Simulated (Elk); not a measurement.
# Be2C under changes of volume

One of the cells (6.765 Å³/atom); the others are scaled copies at fixed shape and fractional positions:

```xyz
3
Lattice="0.0000 2.1650 2.1650 2.1650 0.0000 2.1650 2.1650 2.1650 0.0000" Properties=species:S:1:pos:R:3 pbc="T T T"
C     0.0000    0.0000    0.0000
Be    3.2475    3.2475    3.2475
Be    1.0825    1.0825    1.0825
```

- Program: Elk 11.2.3 (patched build)
- Functional: PBE
- Potentials or basis: APW+lo converged
- rgkmax: 10
- k mesh: 11 × 11 × 11
- Occupations: fermi-dirac, width 0.05 eV
- Spin: no spin polarisation

| volume (Å³/atom) | energy over the lowest point (meV/atom) | gap on the mesh (eV) |
| --- | --- | --- |
| 6.359 | ? | ? |
| 6.495 | 6.92 | 1.28 |
| 6.630 | 1.60 | 1.27 |
| 6.765 | 0.00 | 1.26 |
| 6.901 | 1.80 | 1.25 |
| 7.036 | 6.70 | 1.24 |
| 7.171 | 14.45 | 1.23 |

**Question.** What does the run at 6.359 Å³/atom give?

**Answer.** Energy over the lowest point 16.32 meV/atom; gap on the mesh 1.29 eV.

Worked out: A Birch-Murnaghan fit of order 3 (a polynomial in V^(-2/3)) to the other rows has its minimum at 6.76 Å³/atom with B0 = V·E''(V) = 202 GPa and B' = 3.4. It gives 16.36 meV/atom at 6.359 Å³/atom, against the run's 16.32. A straight line through the other rows of the gap, of slope -0.505 eV per unit of ln V, extrapolates to 1.29 eV, against the run's 1.29.

Energies are extrapolated to zero smearing.

Caveats: an odd mesh through Γ misses points on the zone boundary, where band edges often lie; some core charge leaks from the spheres.

Cost: 7 timed runs behind this (PBE equation of state; inputs of 3 atoms) needed 44 to 54 s of wall time each (median 48 s), on 4 threads of Arm Neoverse V2. Launch command: `OMP_NUM_THREADS=4 elk`. The hosts were shared, so the times are rough.
